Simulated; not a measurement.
**ZrPbO₃ (Amm2), symmetry broken, then relaxed**

Level of theory: DFT PBEsol, scalar-relativistic, plane waves, PAW. Cutoff 420 eV, Γ-centred 6×6×4 k-points, Gaussian smearing of 0.05 eV. Spin–orbit coupling is left out, which can shift energies with elements as heavy as these. No spin polarisation. Energies are free energies at this smearing, counted from the undisturbed cell; pressure is positive in compression.

The undisturbed cell (relaxed at this level; it needn't be the usual structure):

```xyz
10
Lattice="-4.1160 0.0000 0.0000 0.0000 2.9305 2.9974 0.0000 5.8609 -5.9949" Properties=species:S:1:pos:R:3 pbc="T T T"
Zr   -2.0580    2.9305   -0.0464
Zr   -2.0580    5.8609   -3.0438
Pb    0.0000    2.9305   -2.6990
Pb    0.0000    5.8609   -5.6964
O    -2.0580    1.3700    1.2255
O    -2.0580    4.3004   -1.7720
O    -2.0580    4.4910    1.2255
O    -2.0580    7.4215   -1.7720
O     0.0000    2.9305   -0.3470
O     0.0000    5.8609   -3.3445
```

The atoms are displaced (Å, in the unstrained cell):

```
atom ux uy uz
 Zr1   0.005   0.015   0.012
 Zr2   0.010  -0.005  -0.016
 Pb3  -0.011  -0.010   0.009
 Pb4  -0.001   0.002   0.006
  O5   0.041   0.023  -0.007
  O6  -0.036  -0.013  -0.037
  O7  -0.018   0.017   0.002
  O8  -0.027   0.000   0.017
  O9   0.026  -0.005   0.014
 O10   0.011  -0.025  -0.001
```

The cell is strained by (0.0078, 0.0110, 0.0013, 0.0111, -0.0127, 0.0006) (xx, yy, zz, yz, xz, xy; engineering shear). Cell and atoms are then relaxed.

**Question.** Does the relaxation return to the undisturbed structure?

**Answer.** No. It ends 5.3 meV/atom below it. The disturbance itself cost 6.9 meV/atom. The final space group reads R3m (tolerance 0.05 Å) and the volume changes by 0.38 %.

Final structure:

```
Zr Pb O
1.0
    -4.17100    0.00001   -0.03016
     0.02149    2.93475    2.96522
    -0.04250    5.86862   -5.93035
Zr Pb O
2 2 6
Direct
  0.48968 0.48901 0.25551
  0.48968 0.48902 0.75551
  0.93828 0.04052 0.47978
  0.93831 0.04053 0.97978
  0.53268 0.44578 0.01404
  0.53270 0.44579 0.51404
  0.53268 0.97190 0.27709
  0.53268 0.97191 0.77708
  0.00665 0.44576 0.27708
  0.00665 0.44577 0.77709
```

The relaxation, step by step (energy from the first step; small jumps at an unchanged geometry come where the plane waves are selected anew for the new cell):

| step | ΔE (meV/atom) | largest force component (eV/Å) | pressure (GPa) |
| --- | --- | --- | --- |
| 1 | 0.0 | 0.389 | -2.88 |
| 2 | -4.9 | 0.346 | 1.60 |
| 3 | -7.4 | 0.169 | 0.13 |
| 4 | -8.1 | 0.108 | -0.08 |
| 5 | -11.4 | 0.220 | 0.25 |
| 6 | -12.8 | 0.010 | -0.06 |
| 7 | -12.8 | 0.002 | 0.00 |
| 8 | -12.3 | 0.001 | -0.07 |
| 9 | -12.3 | 0.000 | 0.00 |
| 10 | -12.3 | 0.000 | 0.00 |

Cost: 3 runs of about 10 core-minutes in all, on AMD EPYC 7B13 (Zen 3) (shared hosts).